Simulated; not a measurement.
The system is MnBr2.

```
Br Mn
1.0
     3.82000    0.00000    0.00000
    -1.91000    3.30822    0.00000
     0.00000    0.00000    6.19000
Br Mn
2 1
Direct
  0.66667 0.33333 0.75000
  0.33333 0.66667 0.25000
  0.00000 0.00000 0.00000
```

Base run:

| Item | Value |
| --- | --- |
| Program | unnamed code |
| Functional | PBEsol |
| Potentials or basis | built-in PAW |
| Cutoff | 420 eV (not typed: the program's choice for these potentials) |
| k mesh | 8 × 8 × 5 |
| Occupations | fermi-dirac, width 0.05 eV |
| Spin | no spin polarisation |

Its results: band gap on the k mesh none (metal or under the smearing width); pressure -11.4 GPa; largest force 1.791 eV/Å.

Problem. The run is repeated on the same cell with these changes: spin from no spin polarisation to collinear spin, random start. What comes out?

Solution. Band gap on the k mesh 1.36 eV, indirect (least direct gap 1.43 eV); pressure -1.4 GPa; net moment 5.00 μB per cell; site moments Br +0.11; Mn +4.42 μB; largest force 0.399 eV/Å.

Caveats: the cell's inner coordinates are idealised or old, which leaves forces on the atoms; this functional lacks dispersion, which binds the layers, so the pressure and a relaxed spacing across them are unreliable; the PAW data sets come from PBE, with cores solved anew for the run's functional, which leaves a small shift of forces and pressure; an odd number of electrons without spin polarisation forces a metal (some runs); a magnetic or distorted state may lie lower (some runs); semilocal functionals often make such compounds metallic where correlation or magnetic order opens a gap, which also shifts bond lengths (some runs); odd divisions of the mesh miss points on the zone boundary, where band edges often lie, so the gap on the mesh can be too wide (some runs).

A k mesh can miss the band edges.

Time and hardware: of two timed runs behind this (PBEsol single point; inputs of 3 atoms), the shorter took 1.7 s of wall time and the longer 5.2 s, on 2 threads of Arm Neoverse V2. Launch command: `dft run input.yaml --threads 2 --pin off --max-ram 5632MiB --backend cpu --events-out ev --progress --plain --runs-dir out`. The hosts were shared, and the program was a development build.
